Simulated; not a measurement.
# Te2Au: single point with PBE

The system is Te2Au.

```
Au Te
1.0
     3.59735   -2.20730    0.00000
     3.59735    2.20730    0.00000
    -0.00336    0.00000    5.07030
Au Te
1 2
Direct
  0.00000 0.00000 0.00000
  0.31065 0.31065 0.71167
  0.68935 0.68935 0.28833
```

```yaml
Program: an electronic-structure code
Task: single point
Functional: PBE
Potentials_or_basis: built-in PAW
Cutoff: "420 eV (not typed: the program's choice for these potentials)"
k_mesh: 7 × 7 × 5
Occupations: gaussian, width 0.025 eV
Spin: no spin polarisation
```

| Property | Result |
| --- | --- |
| Pressure | 1.4 GPa |
| Largest force | 0.271 eV/Å |
| Band gap on the k mesh | none (metal or under the smearing width) |

Forces on the atoms (eV/Å):
```
Au   0.000  0.000  0.000
Te   0.177  0.000 -0.205
Te  -0.177  0.000  0.205
```

Stress tensor (GPa, compression positive):
```
 3.31  0.00 -1.26
 0.00 -0.84  0.00
-1.26  0.00  1.72
```

Levels at points of the mesh, in eV from the Fermi level:
| k point | band 21 | band 22 | band 23 | band 24 | band 25 | band 26 | band 27 | band 28 | band 29 | band 30 |
| --- | --- | --- | --- | --- | --- | --- | --- | --- | --- | --- |
| (0.00, 0.00, 0.00) | -4.42 | -3.53 | -1.07 | -1.02 | -0.04 | 0.00 | 0.80 | 2.67 | 2.98 | 4.74 |

Wall time 3.9 s on 2 threads of Intel(R) Xeon(R) Platinum 8488C (Sapphire Rapids), on a shared host, peak memory 0.49 GiB.

The run has no spin-orbit coupling, so splittings on Au, Te are missing.
